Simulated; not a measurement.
input.yaml

```yaml
crystal:
  lattice:
    - [6.08489622, 0.0, 0.0]
    - [0.0, 3.56711173, 0.0]
    - [0.0, 0.0, 6.8771369]
  atoms:
    - { symbol: Ta, position: [0.52067806, 0.25, 0.67682386] }
    - { symbol: Ta, position: [0.02067806, 0.25, 0.82317614] }
    - { symbol: Ta, position: [0.97932194, 0.75, 0.17682386] }
    - { symbol: Ta, position: [0.47932194, 0.75, 0.32317614] }
    - { symbol: Fe, position: [0.35917384, 0.75, 0.93638596], spin: 4.0 }
    - { symbol: Fe, position: [0.14082616, 0.25, 0.43638596], spin: 4.0 }
    - { symbol: Fe, position: [0.85917384, 0.75, 0.56361404], spin: 4.0 }
    - { symbol: Fe, position: [0.64082616, 0.25, 0.06361404], spin: 4.0 }
    - { symbol: P, position: [0.7781897, 0.25, 0.38172931] }
    - { symbol: P, position: [0.2781897, 0.25, 0.11827069] }
    - { symbol: P, position: [0.2218103, 0.75, 0.61827069] }
    - { symbol: P, position: [0.7218103, 0.75, 0.88172931] }
basis:
  ecutwfc: 420
kpoints:
  mp_grid: { grid: [4, 6, 4] }
hamiltonian:
  xc: pbe
scf:
  occupations: { method: gaussian, width: 0.1 }
  lower_state_search: "off"
output:
  forces: true
  stress: true
  eigenvalues: true
  populations: true
magnetization:
  spin_polarized: true
```

Launched with
```bash
dft run input.yaml --threads 2 --pin off --max-ram 5120MiB --backend cpu --events-out ev --progress --plain --runs-dir out
```

Computed with DFT PBE, scalar-relativistic, plane waves, PAW.

Abridged output:

```
Pseudopotentials: kind: paw
Pseudopotential: Ta, paw, valence charge 13, recommended cutoff 420 eV (normal)
Pseudopotential: Fe, paw, valence charge 16, recommended cutoff 420 eV (normal)
Pseudopotential: P, paw, valence charge 5, recommended cutoff 420 eV (normal)
Functional definition: PBE
Crystal: 12 atoms, lattice volume = 149.272 Å³
Basis set: ecut = 420 eV, 2917 PW (Γ), exchange–correlation on 90×48×96 points (8 copies of the dense FFT grid, shifted against one another)
Bands: 92, of which v1, the nominal top of the filled ones, is band 68 counted from 1 (67 counted from 0)
Symmetry: 8 space group operations
Space group: Pnma (ITA 62), of the structure as read, at distance tolerance 5.3e-5 Å
Magnetic group: BNS 62.441 (UNI 539), of the structure as read, at distance tolerance 5.3e-5 Å
k-points: 36 of 96
Initial density: superposition of atomic densities (chi_scale 0.1, normalization cell)
Starting moments: Σ|m| = 16 μB on 4 of 12 sites
Initial wavefunctions: pseudopotential atomic-orbital guess
Functional: x = pbe(κ = 0.804, μ = 0.21951497), c = pbe(β = 0.06672455)
SCF iter   1: F=—  HF=-60681.811298 eV  |F-HF|=—  |Δ(HF+E_count)|=         —  Δρ=1.65e-1 (↑9.27e-2 ↓1.65e-1) dr2=2.80e1  dr2_m=2.13e1  M=5.633 μB ∫|m|=8.049 μB  β_m=0.30  ethr=3.10e-3  ⟨swp⟩=5.9  Hψ=24363  notcnv=0  defer=2
spin=Collinear: Kerker preconditioning applied to the charge; magnetization (m = ρ↑ − ρ↓) channel mixes plain (no charge-response kernel on spin).
SCF iter   2: F=—  HF=-60679.747930 eV  |F-HF|=—  |Δ(HF+E_count)|=    2.06e0  Δρ=1.33e-1 (↑1.33e-1 ↓6.81e-2) dr2=6.09e0  dr2_m=1.31e1  M=7.621 μB ∫|m|=9.961 μB  β_m=0.30  ethr=3.10e-3  ⟨swp⟩=3.5  Hψ=12098  notcnv=0  defer=1003
SCF iter   3: F=—  HF=-60679.003097 eV  |F-HF|=—  |Δ(HF+E_count)|=   7.45e-1  Δρ=1.05e-1 (↑1.05e-1 ↓1.03e-1) dr2=2.64e0  dr2_m=1.44e1  M=7.191 μB ∫|m|=9.625 μB  β_m=0.30  ethr=3.10e-3  ⟨swp⟩=2.2  Hψ=8650  notcnv=0  defer=1006
SCF iter   4: F=—  HF=-60679.796544 eV  |F-HF|=—  |Δ(HF+E_count)|=   7.93e-1  Δρ=8.33e-2 (↑7.43e-2 ↓8.33e-2) dr2=2.48e-1  dr2_m=8.47e0  M=6.772 μB ∫|m|=9.161 μB  β_m=0.30  ethr=1.94e-3  ⟨swp⟩=3.2  Hψ=10399  notcnv=0  defer=971
Mixer restart at iter 4: flushing history
spin-set hold released at iteration 4 (the charge has settled, or the pull on large starting moments outlasts its swing): the magnetisation degrees of freedom join the quasi-Newton model from the next iteration; the mixer history was flushed
SCF iter   5: F=—  HF=-60680.623779 eV  |F-HF|=—  |Δ(HF+E_count)|=   8.27e-1  Δρ=6.97e-2 (↑6.89e-2 ↓6.97e-2) dr2=1.15e-1  dr2_m=6.56e0  M=5.920 μB ∫|m|=8.405 μB  β_m=0.34  ethr=1.82e-4  ⟨swp⟩=2.1  Hψ=8314  notcnv=0  defer=955
SCF iter   6: F=—  HF=-60683.024233 eV  |F-HF|=—  |Δ(HF+E_count)|=    2.40e0  Δρ=7.53e-2 (↑2.14e-2 ↓7.53e-2) dr2=5.36e0  dr2_m=3.08e0  M=2.617 μB ∫|m|=5.038 μB  β_m=0.44  ethr=8.43e-5  ⟨swp⟩=2.9  Hψ=13262  notcnv=0  defer=957
SCF iter   7: F=—  HF=-60683.936530 eV  |F-HF|=—  |Δ(HF+E_count)|=   9.12e-1  Δρ=2.82e-2 (↑2.82e-2 ↓2.23e-2) dr2=3.07e0  dr2_m=1.37e-1  M=0.035 μB ∫|m|=0.972 μB  β_m=0.49  ethr=8.43e-5  ⟨swp⟩=2.8  Hψ=14343  notcnv=0  defer=960
SCF iter   8: F=—  HF=-60683.843515 eV  |F-HF|=—  |Δ(HF+E_count)|=   9.30e-2  Δρ=1.38e-2 (↑1.08e-2 ↓1.38e-2) dr2=6.12e-1  dr2_m=8.24e-2  M=-0.047 μB ∫|m|=0.472 μB  β_m=0.74  ethr=8.43e-5  ⟨swp⟩=2.1  Hψ=11825  notcnv=0  defer=966
SCF iter   9: F=—  HF=-60683.894580 eV  |F-HF|=—  |Δ(HF+E_count)|=   5.11e-2  Δρ=8.23e-3 (↑8.23e-3 ↓3.30e-3) dr2=4.37e-2  dr2_m=4.18e-2  M=0.138 μB ∫|m|=0.585 μB  β_m=0.78  ethr=8.43e-5  ⟨swp⟩=1.9  Hψ=8409  notcnv=0  defer=967
SCF iter  10: F=—  HF=-60683.910625 eV  |F-HF|=—  |Δ(HF+E_count)|=   1.60e-2  Δρ=2.24e-3 (↑2.09e-3 ↓2.24e-3) dr2=3.14e-3  dr2_m=5.82e-3  M=-0.041 μB ∫|m|=0.106 μB  β_m=0.80  ethr=3.21e-5  ⟨swp⟩=2.0  Hψ=9530  notcnv=0  defer=968
SCF iter  11: F=—  HF=-60683.911947 eV  |F-HF|=—  |Δ(HF+E_count)|=   1.32e-3  Δρ=4.54e-4 (↑4.54e-4 ↓4.43e-4) dr2=2.32e-4  dr2_m=2.39e-4  M=-0.007 μB ∫|m|=0.019 μB  β_m=0.90  ethr=2.31e-6  ⟨swp⟩=2.0  Hψ=8072  notcnv=0  defer=968
SCF iter  12: F=—  HF=-60683.912029 eV  |F-HF|=—  |Δ(HF+E_count)|=   8.12e-5  Δρ=1.04e-4 (↑9.72e-5 ↓1.04e-4) dr2=6.34e-5  dr2_m=8.89e-7  M= 0.000 μB ∫|m|=0.002 μB  β_m=0.90  ethr=1.70e-7  ⟨swp⟩=2.0  Hψ=9250  notcnv=0  defer=968
SCF iter  13: F=—  HF=-60683.912024 eV  |F-HF|=—  |Δ(HF+E_count)|=   4.45e-6  Δρ=1.01e-4 (↑3.91e-5 ↓1.01e-4) dr2=3.14e-5  dr2_m=1.97e-6  M=-0.001 μB ∫|m|=0.002 μB  β_m=0.90  ethr=4.66e-8  ⟨swp⟩=1.0  Hψ=6023  notcnv=0  defer=968
SCF iter  14: F=—  HF=-60683.912023 eV  |F-HF|=—  |Δ(HF+E_count)|=   1.64e-6  Δρ=1.37e-5 (↑1.37e-5 ↓1.04e-5) dr2=4.87e-8  dr2_m=1.79e-7  M=0.000 μB ∫|m|=0.001 μB  β_m=0.85  ethr=2.31e-8  ⟨swp⟩=1.5  Hψ=6368  notcnv=0  defer=968
SCF iter  15: F=—  HF=-60683.912023 eV  |F-HF|=—  |Δ(HF+E_count)|=   4.80e-8  Δρ=5.22e-6 (↑4.45e-6 ↓5.22e-6) dr2=1.27e-7  dr2_m=1.15e-9  M=0.000 μB ∫|m|=0.000 μB  β_m=0.92  ethr=3.58e-11  ⟨swp⟩=11.2  Hψ=29326  notcnv=0
SCF iter  16: F=-60683.912023 eV  HF=-60683.912023 eV  |F-HF|=1.24e-9  |Δ(HF+E_count)|=   7.10e-9  Δρ=7.24e-7 (↑6.00e-7 ↓7.24e-7) dr2=1.77e-9  dr2_m=8.19e-11  M=0.000 μB ∫|m|=0.000 μB  ethr=3.58e-11  ⟨swp⟩=2.0  Hψ=17492  notcnv=0
WARN: the starting moments were not kept: the SCF closed with an absolute magnetisation of 1.7e-5 μB, where they sum to 16 μB in size (4 sites). That is at most 0.1 of that sum. Measured as dr2_m measures the in/out step, that magnetisation stands 1.8e-11 eV from none, at or under the dr2_threshold of 1.0e-7 eV: it is no larger than a step whose dr2_m would equal this threshold. The system may hold no moment; this SCF shows only that its start led to no more than that. To try another start: raise the starting moments (crystal.atoms[].spin, magnetization.per_species, magnetization.initial_magnetization, or on a non-collinear deck that types none of these the spinor_matrix: blocks that start i ...
SCF 1 converged in 16 iterations: F = -60683.912023 eV  dr2 = 1.77e-9
SCF converged after 16 iterations
Magnetization: 0.0000 μB (68.0000 up, 68.0000 down)
Absolute magnetization: 0.0000 μB (∫|ρ↑−ρ↓|, with the PAW one-centre terms)
Spin contamination: 0.0000 ħ² per cell (⟨S²⟩ above its minimum at these occupations)
Per-site moments (μB) at R_I (Å): [(7.45652864e-7, 1.05762311), (7.45652864e-7, 1.05762311), (7.45652864e-7, 1.05762311), (7.45652864e-7, 1.05762311), (6.27143953e-7, 0.92131853), (6.27143953e-7, 0.92131853), (6.27143953e-7, 0.92131853), (6.27143953e-7, 0.92131853), (-3.99073746e-7, 0.92131853), (-3.99073747e-7, 0.92131853), (-3.99073747e-7, 0.92131853), (-3.99073747e-7, 0.92131853)]
Free energy (F): -60683.912023 eV
Harris-Foulkes:  -60683.912023 eV  (|F-HF|=1.24e-9)
Internal energy: -60683.897677 eV  (E = F + TS)
E sigma→0 (E₀):  -60683.904850 eV
Entropy (-TS):   -0.014345 eV (-1.195 meV/atom)
Fermi energy:    20.048616 eV
--- Per-component energies (eV) ---
  E_band       = -938.332945
  E_kinetic    = 3218.773962
  E_local      = -12207.758126  (includes V_loc(G=0)·N_el)
  E_nonlocal   = 1041.358230
  E_hartree    = 5190.399062
  E_xc         = -1618.683993
  E_vxc        = -1703.429459  (∫ρ·V_xc dr)
  E_paw        = -41322.495402  (= ΣΔE_a)
  E_vpaw       = -1668.075627  (= ΣTr[D̂ρ^β])
  E_aug_tail   = 0.003901  (compensation charges beyond the density's cutoff)
  E_ewald      = -14985.495311
  E_smearing   = -0.014345  (= −TS)
--- Forces (eV/Å), atoms counted from 1 ---
  atom   1  Ta     0.04315889     0.00000000    -0.07898185
  atom   2  Ta     0.04315889     0.00000000     0.07898185
  atom   3  Ta    -0.04315889     0.00000000    -0.07898185
  atom   4  Ta    -0.04315889     0.00000000     0.07898185
  atom   5  Fe    -0.15608751     0.00000000    -0.00617737
  atom   6  Fe     0.15608751     0.00000000    -0.00617737
  atom   7  Fe    -0.15608751     0.00000000     0.00617737
  atom   8  Fe     0.15608751     0.00000000     0.00617737
  atom   9  P     -0.14757428     0.00000000    -0.05620372
  atom  10  P     -0.14757428     0.00000000     0.05620372
  atom  11  P      0.14757428     0.00000000     0.05620372
  atom  12  P      0.14757428     0.00000000    -0.05620372
--- Stress (GPa, compression-positive) ---
        5.176190       0.000000       0.000000
        0.000000       5.795956       0.000000
        0.000000       0.000000       5.959131
  P = ⅓ Tr σ = 5.6438 GPa (56.438 kbar)
--- Band table (eV; the first three rows and the last of 72) ---
  k-point 0 ↑: bands = ["-66.8052", "-66.8052", "-66.7889", "-66.7888", "-48.1802", "-48.1684", "-48.1554", "-48.1433", "-32.9845", "-32.9833", "-32.9820", "-32.9809", "-32.9324", "-32.9321", "-32.8902", "-32.8897", "-32.8727", "-32.8718", "-32.8222", "-32.8221", "-14.9486", "-14.8913", "-14.8362", "-14.8359", "-14.8264", "-14.7943", "-14.6926", "-14.6774", "-14.6596", "-14.6139", "-14.5331", "-14.5325", "5.6883", "7.4212", "7.8782", "8.1259", "11.8374", "12.3208", "13.2628", "13.4083", "14.0335", "14.4843", "14.5861", "15.0652", "15.0773", "15.1125", "15.6075", "15.8617", "16.3640", "16.5675", "16.9229", "16.9515", "17.4545", "17.6057", "17.8286", "17.8321", "17.8385", "18.1240", "18.3020", ...
  k-point 1 ↑: bands = ["-66.8052", "-66.8052", "-66.7888", "-66.7888", "-48.1790", "-48.1712", "-48.1525", "-48.1445", "-32.9843", "-32.9835", "-32.9818", "-32.9810", "-32.9324", "-32.9322", "-32.8901", "-32.8897", "-32.8725", "-32.8719", "-32.8222", "-32.8221", "-14.9409", "-14.8998", "-14.8359", "-14.8343", "-14.8227", "-14.8004", "-14.6863", "-14.6660", "-14.6634", "-14.6219", "-14.5354", "-14.5350", "5.8752", "7.0275", "8.0039", "8.1197", "11.9398", "12.8383", "13.0113", "13.3919", "13.8084", "14.4366", "14.5283", "14.7712", "15.1570", "15.2774", "15.6014", "16.0152", "16.1384", "16.7775", "16.9797", "17.0610", "17.4767", "17.5239", "17.6258", "17.7000", "17.9676", "18.0857", "18.1434", ...
  k-point 2 ↑: bands = ["-66.8052", "-66.8052", "-66.7888", "-66.7888", "-48.1757", "-48.1757", "-48.1479", "-48.1479", "-32.9839", "-32.9839", "-32.9814", "-32.9814", "-32.9323", "-32.9323", "-32.8899", "-32.8899", "-32.8722", "-32.8722", "-32.8222", "-32.8222", "-14.9211", "-14.9211", "-14.8337", "-14.8337", "-14.8127", "-14.8127", "-14.6737", "-14.6737", "-14.6424", "-14.6424", "-14.5376", "-14.5376", "6.3814", "6.3814", "8.0909", "8.0909", "12.4158", "12.4158", "13.4610", "13.4610", "13.9228", "13.9228", "14.4398", "14.4398", "15.2993", "15.2993", "15.7044", "15.7044", "16.8308", "16.8308", "16.9762", "16.9762", "17.3824", "17.3824", "17.5377", "17.5377", "17.9061", "17.9061", "18.2471", ...
  k-point 35 ↓: bands = ["-66.7969", "-66.7969", "-66.7969", "-66.7969", "-48.1592", "-48.1592", "-48.1592", "-48.1592", "-32.9802", "-32.9802", "-32.9802", "-32.9802", "-32.9312", "-32.9312", "-32.9312", "-32.9312", "-32.8345", "-32.8345", "-32.8345", "-32.8345", "-14.9272", "-14.9272", "-14.9272", "-14.9272", "-14.7731", "-14.7731", "-14.7731", "-14.7731", "-14.5950", "-14.5950", "-14.5950", "-14.5950", "7.9239", "7.9239", "7.9239", "7.9239", "12.4491", "12.4491", "12.4491", "12.4491", "14.6593", "14.6593", "14.6593", "14.6593", "14.9789", "14.9789", "14.9789", "14.9789", "16.9145", "16.9145", "16.9145", "16.9145", "17.3386", "17.3386", "17.3386", "17.3386", "17.9180", "17.9180", "17.9180" ...
--- Löwdin populations: 12 sites ---
  site symbol q [e]    m [muB]
     0     Ta     12.8037     0.0000
     1     Ta     12.8037     0.0000
     2     Ta     12.8037     0.0000
     3     Ta     12.8037     0.0000
     4     Fe     15.8054     0.0000
     5     Fe     15.8054     0.0000
     6     Fe     15.8054     0.0000
     7     Fe     15.8054     0.0000
     8      P      4.9423     0.0000
     9      P      4.9423     0.0000
    10      P      4.9423     0.0000
    11      P      4.9423     0.0000
  spilling = 0.013193 (of n_electrons = 136.000000)
```

The calculation finished and met its thresholds.

Time: 67 s on 2 threads of Arm Neoverse V2 (shared host), peak memory 0.93 GiB.

The k mesh is coarse. Spin-orbit coupling is left out, which matters for the bands of heavy elements. Only parallel moments were tried here.